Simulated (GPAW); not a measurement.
Runs of GPAW 26.7.0 on AlP. The structure is cubic, space group F-43m (No. 216). Conventional cell: a = 5.451 Å, b = 5.451 Å, c = 5.451 Å, α = 90.00°, β = 90.00°, γ = 90.00°. P (site symmetry -43m) has 4 Al at 2.36 Å as nearest neighbours. Al (site symmetry -43m) is surrounded by 4 P at 2.36 Å. 

| task | level | potentials or basis | spin | cell | k mesh | cutoff (eV) | smearing | optimizer | fmax | max steps | target pressure | convergence | gap on the mesh (eV) | pressure (GPa) |
| --- | --- | --- | --- | --- | --- | --- | --- | --- | --- | --- | --- | --- | --- | --- |
| relaxation of cell and atoms | PBEsol+D3(BJ) | PAW data sets generated in the run's folder for this functional, pw | collinear, ferromagnetic start | relaxed to 5 GPa | 8 × 8 × 8 | 600 | fermi-dirac 0.05 eV | BFGS | 0.05 eV/Å | 40 | 5 GPa | density=1e-05 forces=0.0001 | 1.30 | 5.3 |
| single point | LDA | the program's PAW data sets (release 1.2.1) made for this functional, pw | off | the cell as VASP's run set it | 8 × 8 × 8 | 600 | gaussian 0.02 eV | - | - | - | - | - | 1.44 | -0.7 |
| single point | LDA | the program's PAW data sets (release 1.2.1) made for this functional, pw | off | as given | 8 × 8 × 8 | 600 | gaussian 0.02 eV | - | - | - | - | - | 1.44 | -0.7 |
| single point | PBEsol | PAW data sets generated in the run's folder for this functional, pw | off | as given | 8 × 8 × 8 | 600 | gaussian 0.1 eV | - | - | - | - | - | (a) | 1.1 |
| one-shot levels of the hybrid HSE06 | LDA | the program's PAW data sets (release 1.2.1) made for this functional, pw | off | as given | 5 × 5 × 5 | 500 | fermi-dirac 0.05 eV | - | - | - | - | - | (b) | -0.5 |

Task: Fill in the values left out.

Result: (a) 1.43; (b) 1.67.

Caveats: each step starts from the last one's moments, so a moment once lost doesn't come back (some runs); the real-space grid changes only in steps as the cell moves (some runs); the cutoff is short for stress and forces, so pressures can be off by a GPa or more (some runs); energy and the plain gap are those of the semilocal run (some runs); the hybrids' values are one shot on its orbitals and mesh (some runs); an odd mesh through Γ misses points on the zone boundary, where band edges often lie (some runs).

Runs at the PBE level aren't shown here.

Timing: 5 timed runs behind this (inputs of 2 atoms) took 9.9 to 66 s of wall time each (median 13 s), on one thread of Arm Neoverse V1 or Intel Xeon Platinum 8488C (Sapphire Rapids). For example: LDA single point (2 runs), 9.9 to 10 s each; PBEsol single point, 13 s; PBEsol+D3(BJ) cell relaxation, 63 s. Each time covers all that its run computed. The hosts were shared with other jobs.
